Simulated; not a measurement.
Ba2HN single point

The input, for the program (plane waves, PAW):

```yaml
crystal:
  lattice:
    - [4.013542, 0.0, 0.0]
    - [-2.006771, 3.475831, 0.0]
    - [0.0, -2.317217, 6.809862]
  atoms:
    - { symbol: "N", position: [0.5, 0.0, 0.5] }
    - { symbol: Ba, position: [0.24004, 0.48008, 0.72012] }
    - { symbol: Ba, position: [0.75996, 0.51992, 0.27988] }
    - { symbol: H, position: [0.0, 0.0, 0.0] }
  symmetry: { tolerance: 0.0003 }
kpoints:
  mp_grid: { grid: [8, 8, 8], shift: [0, 0, 0] }
  band_path:
    path:
      - [0.0, 0.0, 0.0]
      - [0.0, 0.0, 0.5]
      - [0.62807116, -0.31403558, 0.5]
      - [0.68596442, -0.37192884, 0.18596442]
      - [0.5, 0.0, 0.0]
      - [0.0, 0.0, 0.0]
      - [0.68596442, -0.34298221, 0.0]
      - [0.65701779, -0.34298221, 0.34298221]
      - [0.5, -0.5, 0.5]
      - [0.0, 0.0, 0.0]
    npoints: 6
magnetization:
  spin_polarized: false
scf:
  occupations: { method: fermi_dirac }
  lower_state_search: "off"
  max_iter: 200
hamiltonian:
  pseudopotentials: { kind: paw }
  xc: pbe
basis:
  ecutwfc: 420
  fft_grid_basis: typed
output:
  forces: true
  stress: true
  eigenvalues: true
  bader: true
  populations: true
  elf: true
  write_potential: true
  volumetric_format: npy
  dos:
    e_range: [-12, 8]
    de: 0.05
    projected: { site_lists: { Ba: [Ba], H: [H], "N": ["N"] } }
checkpoint:
  read: saved_state
```

The run starts from an earlier solution of this cell. 

Parts of the output:

```
Warning: crystal.lattice misses the space group found at crystal.symmetry.tolerance 3.0e-4 in a digit that the deck types, which is why this is a warning: making the lattice exact moves one of its numbers by a whole unit of that number's last typed decimal, or more. The operation that it misses by the most changes a squared length by the fraction 1.25e-6.
Pseudopotentials: kind: paw
Pseudopotential: N, paw, valence charge 5, recommended cutoff 420 eV (normal), N.paw
Pseudopotential: Ba, paw, valence charge 10, recommended cutoff 420 eV (normal), Ba.paw
Pseudopotential: H, paw, valence charge 1, recommended cutoff 420 eV (normal), H.paw
Functional definition: PBE
  exchange = pbe_x(kappa = kappa, mu = beta*pi^2/3)
  correlation = pbe_c(beta = beta)
Crystal: 4 atoms, lattice volume = 95.000 Å³
Basis set: ecut = 420 eV, 1859 PW (Γ), exchange–correlation on 54×54×100 points (8 copies of the dense FFT grid, shifted against one another)
Bands: 17, of which v1, the nominal top of the filled ones, is band 13 counted from 1 (12 counted from 0)
Symmetry: 12 space group operations
Space group: R-3m (ITA 166), of the structure as read, at distance tolerance 1.4e-3 Å
k-points: 65 of 512
Initial density: read from a saved state, or passed on in memory by an earlier SCF of this step, an earlier step, the calling program or the single point that the run made first
Functional: x = pbe(κ = 0.804, μ = 0.2195), c = pbe(β = 0.0667)
Free energy (F): -12300.9877 eV
Harris-Foulkes:  -12300.9877 eV  (|F-HF|=1.82e-7)
Internal energy: -12300.9867 eV  (E = F + TS)
E sigma→0 (E₀):  -12300.9872 eV
Entropy (-TS):   -0.0010 eV (-0.257 meV/atom)
Fermi energy:    8.5211 eV
--- Per-component energies (eV) ---
  E_band       = -77.1990
  E_kinetic    = 479.9259
  E_local      = -896.4788  (includes V_loc(G=0)·N_el)
  E_nonlocal   = 161.5786
  E_hartree    = 314.7508
  E_xc         = -406.8184
  E_vxc        = -361.3659  (∫ρ·V_xc dr)
  E_paw        = -10578.7736  (= ΣΔE_a)
  E_vpaw       = -90.3593  (= ΣTr[D̂ρ^β])
  E_aug_tail   = -0.0010  (compensation charges beyond the density's cutoff)
  E_ewald      = -1375.1702
  E_smearing   = -0.0010  (= −TS)
--- Forces (eV/Å), atoms counted from 1 ---
  atom   1  N      0.0000     0.0000     0.0000
  atom   2  Ba     0.0000     0.0000    -0.0171
  atom   3  Ba     0.0000     0.0000     0.0171
  atom   4  H      0.0000     0.0000     0.0000
--- Stress (GPa, compression-positive) ---
        0.4894       0.0000       0.0000
        0.0000       0.4894       0.0000
        0.0000       0.0000       0.8588
  P = ⅓ Tr σ = 0.6125 GPa (6.125 kbar)
--- Löwdin populations: 4 sites ---
  site symbol       q [e]
     0      N      6.6936
     1     Ba      8.4338
     2     Ba      8.4338
     3      H      1.6373
  spilling = 0.0308 (of n_electrons = 26.0000)
--- Bader charges: 4 sites ---
  site symbol  charge [e]  shift [e]
     0      N     -1.7561     0.0000
     1     Ba      1.2524     0.0000
     2     Ba      1.2524     0.0000
     3      H     -0.7487     0.0000
```

Absolute energies hang on the potentials; compare differences alone.

Origin: a database entry at a rescaled volume.

Cost: the run behind this (4 atoms in its input) took 23 s (wall time) on one thread (processor not recorded). The program was a development build.
